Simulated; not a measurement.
# SnPt (P6_3/mmc): relaxation of cell and atoms with revPBE

Aim: the relaxation of cell and atoms of SnPt with revPBE.

Program: an electronic-structure code. These are calculated values, not measurements. Logs are shortened: lines on timing, memory, paths and dates and some standing lists are left out, and cuts for length are marked.

## Step 1: Starting point

Symmetry: P6_3/mmc, No. 194, hexagonal system. Conventional cell: a = 4.101 Å, b = 4.101 Å, c = 5.441 Å, α = 90.00°, β = 90.00°, γ = 120.00°. Around Pt (site symmetry -3m) lie 2 Pt at 2.72 Å and 6 Sn at 2.73 Å. Around Sn (site symmetry -6m2) lie 6 Pt at 2.73 Å.

## Step 2: Relaxation of cell and atoms, revPBE

Contents of input.yaml:

```yaml
crystal:
  lattice:
    - [4.1014, 0.0, 0.0]
    - [-2.0507, 3.5519165911, 0.0]
    - [0.0, 0.0, 5.4405]
  atoms:
    - { symbol: Pt, position: [0.0, 0.0, 0.5] }
    - { symbol: Pt, position: [0.0, 0.0, 0.0] }
    - { symbol: Sn, position: [0.6666666667, 0.3333333333, 0.75] }
    - { symbol: Sn, position: [0.3333333333, 0.6666666667, 0.25] }
hamiltonian:
  xc: revpbe
  pseudopotentials: { kind: paw }
kpoints:
  mp_grid: { grid: [8, 8, 5] }
scf:
  occupations: { method: fermi_dirac, width: 0.05 }
output:
  forces: true
  stress: true
  eigenvalues: true
relax:
  f_tol: 0.01
  max_steps: 40
  cell: { stress_tol: 0.05 }
```

Potentials or basis: built-in PAW.

On the command line:

```
$ dft run input.yaml --threads 2 --pin off --max-ram 5632MiB --backend cpu --events-out ev --progress --plain --runs-dir out
```

Standard output:

```text
Warning: RAYON_NUM_THREADS=2 ignored (pool sized by the plan → 2); use --threads N
Engine: dft, aarch64-unknown-linux-gnu
Pseudopotentials: kind: paw
Pseudopotential: Pt, paw, valence charge 18, recommended cutoff 420 eV (normal), Pt.paw
Pseudopotential: Sn, paw, valence charge 14, recommended cutoff 420 eV (normal), Sn.paw
Functional definition: revPBE
  parameter kappa = 1.245
  parameter beta = 0.06672455060314922
  exchange = pbe_x(kappa = kappa, mu = beta*pi^2/3)
  correlation = pbe_c(beta = beta)
Crystal: 4 atoms, lattice volume = 79.256 Å³
Basis set: ecut = 420 eV, 1555 PW (Γ), exchange–correlation on 60×60×80 points (8 copies of the dense FFT grid, shifted against one another)
Bands: 39, of which v1, the nominal top of the filled ones, is band 32 counted from 1 (31 counted from 0)
Symmetry: 24 space group operations
Space group: P63/mmc (ITA 194), of the structure as read, at distance tolerance 4.3e-5 Å
k-points: 30 of 320
Non-local potential: Pt, projectors of the file, l = 0: 3, l = 1: 2, l = 2: 2, l = 3: 1
Non-local potential: Sn, projectors of the file, l = 0: 2, l = 1: 2, l = 2: 2, l = 3: 2
PAW form: soft (Blöchl's): semilocal exchange-correlation on the pseudo side does not see the compensation charge
PAW frozen core: Pt, regenerated for the run's functional, and the local potential with it (the file was generated under x = pbe(κ = 0.804, μ = 0.2195149727645171), c = pbe(β = 0.06672455060314922))
PAW frozen core: Sn, regenerated for the run's functional, and the local potential with it (the file was generated under x = pbe(κ = 0.804, μ = 0.2195149727645171), c = pbe(β = 0.06672455060314922))
PAW one-centre angular grid: Pt, 590 points (default); XC on 64 Gauss nodes
PAW one-centre angular grid: Sn, 590 points (default); XC on 64 Gauss nodes
Initial density: superposition of atomic densities (neutral atoms: chi_scale 0, normalization atom), corrected by the library's trained network
Initial wavefunctions: pseudopotential atomic-orbital guess
Functional: x = revpbe(κ = 1.245, μ = 0.2195149727645171), c = pbe(β = 0.06672455060314922)
SCF iter   1: F=—  HF=-37128.359458 eV  |F-HF|=—  |Δ(HF+E_count)|=         —  Δρ=3.88e-3  dr2=5.30e-3  ethr=1.77e-3  ⟨swp⟩=6.7  Hψ=4771  notcnv=0  defer=3
preconditioner: auto → LDOS  [insulator: Δε(μ)=0.171 eV  Ē_g=15.900 eV  σ=0.050 eV  W_gap=0.63  n_scr=22 (ndim 8)  ℏωp=28.9 eV  f_vac=0.011  D(μ)=0.89/eV (n_scr^D=2)  ε∞_Penn≈4.3  β→1.0]
SCF iter   2: F=—  HF=-37128.360417 eV  |F-HF|=—  |Δ(HF+E_count)|=   9.59e-4  Δρ=1.97e-3  dr2=3.24e-3  ethr=8.28e-6  ⟨swp⟩=2.1  Hψ=2471  notcnv=0  defer=30
SCF iter   3: F=—  HF=-37128.359427 eV  |F-HF|=—  |Δ(HF+E_count)|=   9.90e-4  Δρ=4.38e-4  dr2=1.49e-4  ethr=5.06e-6  ⟨swp⟩=2.4  Hψ=1951  notcnv=0  defer=30
SCF iter   4: F=—  HF=-37128.359399 eV  |F-HF|=—  |Δ(HF+E_count)|=   2.83e-5  Δρ=8.57e-5  dr2=4.54e-6  ethr=2.33e-7  ⟨swp⟩=2.0  Hψ=1892  notcnv=0  defer=30
SCF iter   5: F=—  HF=-37128.359412 eV  |F-HF|=—  |Δ(HF+E_count)|=   1.36e-5  Δρ=1.53e-5  dr2=9.57e-8  ethr=7.10e-9  ⟨swp⟩=2.1  Hψ=1877  notcnv=0  defer=30
SCF iter   6: F=-37128.359412 eV  HF=-37128.359412 eV  |F-HF|=1.03e-8  |Δ(HF+E_count)|=   1.66e-7  Δρ=4.13e-6  dr2=8.03e-9  ethr=1.50e-10  ⟨swp⟩=7.4  Hψ=5097  notcnv=0
SCF 1 converged in 6 iterations: F = -37128.359412 eV  dr2 = 8.03e-9
relax step   1: F+E_penalty+E_count = -37128.35941245 eV  Δ(F+E_penalty+E_count) = +0.000e0 eV  max|allowed force component| = 9.252e-18 eV/Å  Δτ_max = 0.0000 Å  P = +9.688 GPa  Ω = 79.256 Å³  (6 SCF iters, dr2 threshold 1.00e-7 eV, accepted)
Crystal: 4 atoms, lattice volume = 91.015 Å³
Basis set: ecut = 420 eV, 1765 PW (Γ), exchange–correlation on 60×60×80 points (8 copies of the dense FFT grid, shifted against one another)
Initial density: handed on by an earlier stage of this run
Initial wavefunctions: those handed on with the density
iter 1 solved again at ethr=3.98e-4 eV; its pass at ethr=3.10e-3 eV (dr2=2.54e-1 eV) is discarded
[... 34 lines left out ...]
SCF iter   1: F=—  HF=-37128.511839 eV  |F-HF|=—  |Δ(HF+E_count)|=         —  Δρ=4.87e-5  dr2=1.01e-6  ethr=1.96e-9  ⟨swp⟩=3.0  Hψ=5594  notcnv=0
preconditioner: auto → LDOS  [metal: Δε(μ)=0.117 eV  Ē_g=15.455 eV  σ=0.050 eV  W_gap=0.50  n_scr=22 (ndim 8)  ℏωp=27.9 eV  f_vac=0.016  D(μ)=1.15/eV (n_scr^D=2)  β→1.0]
SCF iter   2: F=—  HF=-37128.511842 eV  |F-HF|=—  |Δ(HF+E_count)|=   2.83e-6  Δρ=1.47e-5  dr2=1.46e-7  ethr=1.58e-9  ⟨swp⟩=2.0  Hψ=2065  notcnv=0
SCF iter   3: F=-37128.511842 eV  HF=-37128.511842 eV  |F-HF|=2.90e-9  |Δ(HF+E_count)|=   6.06e-8  Δρ=2.83e-6  dr2=5.27e-9  ethr=5.78e-11  ⟨swp⟩=6.3  Hψ=5179  notcnv=0
SCF 5 converged in 3 iterations: F = -37128.511842 eV  dr2 = 5.27e-9
relax step   5: F+E_penalty+E_count = -37128.51184218 eV  Δ(F+E_penalty+E_count) = -3.011e-5 eV  max|allowed force component| = 1.850e-17 eV/Å  Δτ_max = 0.0000 Å  P = -0.001 GPa  Ω = 84.802 Å³  energy of the carried Pulay correction = -3.520e-3 eV  (3 SCF iters, dr2 threshold 3.70e-8 eV, accepted)
Initial wavefunctions: pseudopotential atomic-orbital guess (no wavefunctions were taken with the density)
iter 1 solved again at ethr=2.93e-8 eV; its pass at ethr=3.10e-3 eV (dr2=1.88e-5 eV) is discarded
SCF iter   1: F=—  HF=-37128.514867 eV  |F-HF|=—  |Δ(HF+E_count)|=         —  Δρ=1.53e-4  dr2=2.97e-6  ethr=2.93e-8  ⟨swp⟩=4.0  Hψ=8137  notcnv=0
SCF iter   2: F=—  HF=-37128.514914 eV  |F-HF|=—  |Δ(HF+E_count)|=   4.70e-5  Δρ=4.06e-5  dr2=9.42e-7  ethr=4.63e-9  ⟨swp⟩=2.0  Hψ=2125  notcnv=0
SCF iter   3: F=—  HF=-37128.514914 eV  |F-HF|=—  |Δ(HF+E_count)|=   4.31e-7  Δρ=1.15e-5  dr2=1.07e-7  ethr=1.47e-9  ⟨swp⟩=2.0  Hψ=2121  notcnv=0
SCF iter   4: F=—  HF=-37128.514914 eV  |F-HF|=—  |Δ(HF+E_count)|=  9.82e-10  Δρ=1.60e-6  dr2=1.74e-9  ethr=1.68e-10  ⟨swp⟩=2.0  Hψ=1881  notcnv=0
SCF iter   5: F=—  HF=-37128.514914 eV  |F-HF|=—  |Δ(HF+E_count)|=   1.06e-9  Δρ=6.71e-7  dr2=4.11e-10  ethr=2.72e-12  ⟨swp⟩=2.0  Hψ=1886  notcnv=0
SCF iter   6: F=-37128.514914 eV  HF=-37128.514914 eV  |F-HF|=0.00e0  |Δ(HF+E_count)|=  2.91e-11  Δρ=4.50e-8  dr2=1.07e-12  ethr=1.00e-12  ⟨swp⟩=3.1  Hψ=5291  notcnv=0
SCF 6 converged in 6 iterations: F = -37128.514914 eV  dr2 = 1.07e-12
relax step   6: F+E_penalty+E_count = -37128.51491382 eV  Δ(F+E_penalty+E_count) = -3.072e-3 eV  max|allowed force component| = 1.503e-17 eV/Å  Δτ_max = 0.0000 Å  P = -0.026 GPa  Ω = 84.802 Å³  stress off target by 2.88e-2 GPa  SCF on the basis re-selected at this cell (its energy is not comparable with the rows above)  (6 SCF iters)
basis re-selected at this cell: Δ(F+E_penalty+E_count) = -3.072e-3 eV, ΔP = -0.025 GPa vs the last step (what re-selecting the basis moved, of the pressure what is left beyond the Pulay correction that the steps carried, after the strain that the cell walked since its last selection, with what the two solves' SCF thresholds leave and, on support functions, any second-order correction that the steps lacked; it is no measure of the basis error at this ecutwfc). This SCF's stress stands 2.88e-2 GPa from its target on what of the cell is left free (relax.cell.stress_tol is 5.00e-2 GPa) and its largest allowed force component is 1.50e-17 eV/Å (relax.f_tol is 1.00e-2 eV/Å): within both
SCF converged after 6 iterations
Free energy (F): -37128.514914 eV
Harris-Foulkes:  -37128.514914 eV  (|F-HF|=0.00e0)
Internal energy: -37128.505484 eV  (E = F + TS)
E sigma→0 (E₀):  -37128.510199 eV
Entropy (-TS):   -0.009430 eV (-2.357 meV/atom)
Fermi energy:    15.189679 eV
--- Per-component energies (eV) ---
  E_band       = -599.646094
  E_kinetic    = 1650.958178
  E_local      = -5704.946572  (includes V_loc(G=0)·N_el)
  E_nonlocal   = 333.750935
  E_hartree    = 2607.201392
  E_xc         = -1289.123309
  E_vxc        = -796.204012  (∫ρ·V_xc dr)
  E_paw        = -27218.391803  (= ΣΔE_a)
  E_vpaw       = -1297.607843  (= ΣTr[D̂ρ^β])
  E_aug_tail   = 0.000391  (compensation charges beyond the density's cutoff)
  E_ewald      = -7507.938707
  E_core_change = -0.015990  (= ΣΔE_core)
  E_smearing   = -0.009430  (= −TS)
  E_closure    = 0.000000  (closes the sum)
  Σ components = -37128.514914   (vs F -37128.514914, Δ=0.00e0)
--- Forces (eV/Å), atoms counted from 1 ---
  atom   1  Pt    -0.00000000     0.00000000    -0.00000000
  atom   2  Pt     0.00000000    -0.00000000    -0.00000000
  atom   3  Sn     0.00000000    -0.00000000     0.00000000
  atom   4  Sn    -0.00000000     0.00000000    -0.00000000
  max |Σ_I F_I| component: 1.47e-29 eV/Å
--- Stress (GPa, compression-positive) ---
       -0.024591      -0.000000       0.000000
       -0.000000      -0.024591       0.000000
        0.000000       0.000000      -0.028775
  P = ⅓ Tr σ = -0.0260 GPa (-0.260 kbar)
--- Band table (eV; the first three rows and the last of 30) ---
  k-point 0: bands = ["-83.2973", "-83.2856", "-37.7607", "-37.5237", "-37.5237", "-37.5041", "-37.4993", "-37.4993", "-6.4151", "-6.4151", "-6.3751", "-6.3655", "-6.3655", "-6.3606", "-6.3534", "-6.3534", "-6.3400", "-6.3400", "4.3102", "8.9259", "9.4159", "9.8645", "10.1671", "10.1671", "11.2813", "11.2813", "12.1343", "12.1343", "13.3554", "13.3554", "16.3045", "16.8651", "16.8651", "18.8943", "19.8028", "20.1135", "20.1135", "20.3303", "21.7529"]
  k-point 1: bands = ["-83.2961", "-83.2868", "-37.7365", "-37.5289", "-37.5214", "-37.5214", "-37.5016", "-37.5016", "-6.4098", "-6.4098", "-6.3735", "-6.3688", "-6.3688", "-6.3617", "-6.3527", "-6.3527", "-6.3428", "-6.3428", "4.5327", "7.5635", "10.1396", "10.3281", "10.3281", "10.7611", "11.4051", "11.4051", "11.9305", "11.9305", "12.9722", "12.9722", "15.7249", "17.4029", "17.4029", "18.5343", "19.4854", "19.9757", "19.9757", "21.0306", "21.8056"]
  k-point 2: bands = ["-83.2932", "-83.2897", "-37.6729", "-37.5936", "-37.5153", "-37.5153", "-37.5077", "-37.5077", "-6.3960", "-6.3960", "-6.3799", "-6.3799", "-6.3695", "-6.3650", "-6.3509", "-6.3509", "-6.3476", "-6.3476", "5.1823", "6.2139", "10.7788", "10.7788", "10.8614", "11.3970", "11.3970", "11.4681", "11.7600", "11.7600", "12.3076", "12.3076", "15.5155", "16.8079", "18.4832", "18.4832", "19.4547", "19.4547", "20.7064", "21.5766", "21.9956"]
  k-point 29: bands = ["-83.2932", "-83.2896", "-37.6727", "-37.5935", "-37.5167", "-37.5162", "-37.5090", "-37.5086", "-6.3993", "-6.3932", "-6.3931", "-6.3678", "-6.3588", "-6.3513", "-6.3465", "-6.3461", "-6.3391", "-6.3382", "7.3526", "7.3799", "9.6235", "10.2646", "10.4792", "11.0014", "11.4031", "11.5828", "11.8061", "12.1760", "12.2314", "12.3780", "13.3446", "13.6826", "14.2404", "14.9069", "20.1032", "20.5491", "21.7290", "22.0755", "23.0738"]
--- Relaxed structure (5 steps of the walk, 5 accepted, 1 SCFs on fresh bases) ---
  F+E_penalty+E_count = -37128.51491382 eV   max|allowed force component| = 1.503e-17 eV/Å   (the final SCF, on the basis selected at the relaxed cell)
  cell:  # Å, volume = 84.8024 Å³
    - [4.205599631099345, -2.728176840644868e-34, 2.451885107728766e-34]
    - [-2.1027998155496723, 3.6421561186784963, 2.8273561880547416e-18]
    - [9.757264052687088e-34, 4.330684842007547e-18, 5.5363234174316105]
  atoms:
    - { symbol: Pt, position: [4.81482486096809e-35, 2.8888949165808538e-34, 0.5] }
    - { symbol: Pt, position: [5.969947555425582e-35, 3.0761256196187392e-34, 1.7699935156577848e-35] }
    - { symbol: Sn, position: [0.6666666666666666, 0.3333333333333333, 0.75] }
    - { symbol: Sn, position: [0.3333333333333333, 0.6666666666666666, 0.25] }
```

It took 15 s on 2 threads of Arm Neoverse V2, shared host; peak memory 0.41 GiB.

What came out:

```
Free energy                            : -37128.5149 eV
Relaxed volume                         : 21.20 Å³/atom
Relaxed cell                           : a = 4.206 Å, b = 4.206 Å, c = 5.536 Å, α = 90.00°, β = 90.00°, γ = 120.00°
Space group after relaxing (to 0.05 Å) : P6_3/mmc (No. 194)
Energy gained by relaxing              : 38.9 meV/atom
Ionic steps                            : 6
Pressure after relaxing                : 0.0 GPa
Band gap on the k mesh                 : none (metal or under the smearing width)
```

Step by step:
| step | energy change (eV) | largest force (eV/Å) | volume (Å³) |
| --- | --- | --- | --- |
| 1 | 0.0000 | 0.0000 | 79.26 |
| 2 | 0.0008 | 0.0000 | 91.01 |
| 3 | -0.1483 | 0.0000 | 85.71 |
| 4 | -0.1524 | 0.0000 | 84.82 |
| 5 | -0.1524 | 0.0000 | 84.80 |
| 6 | -0.1555 | 0.0000 | 84.80 |

Final structure:
```xyz
4
Lattice="4.2056 0.0000 0.0000 -2.1028 3.6422 0.0000 0.0000 0.0000 5.5363" Properties=species:S:1:pos:R:3 pbc="T T T"
Pt    0.0000    0.0000    2.7682
Pt    0.0000    0.0000    0.0000
Sn    2.1028    1.2141    4.1522
Sn    0.0000    2.4281    1.3841
```

Caveat: the plane-wave basis is chosen anew once the cell has moved, so the energies of steps on either side of that aren't comparable; the PAW data sets come from PBE, with cores solved anew for the run's functional, which leaves a small shift of forces and pressure. Zero-point motion and thermal expansion aren't in these numbers.
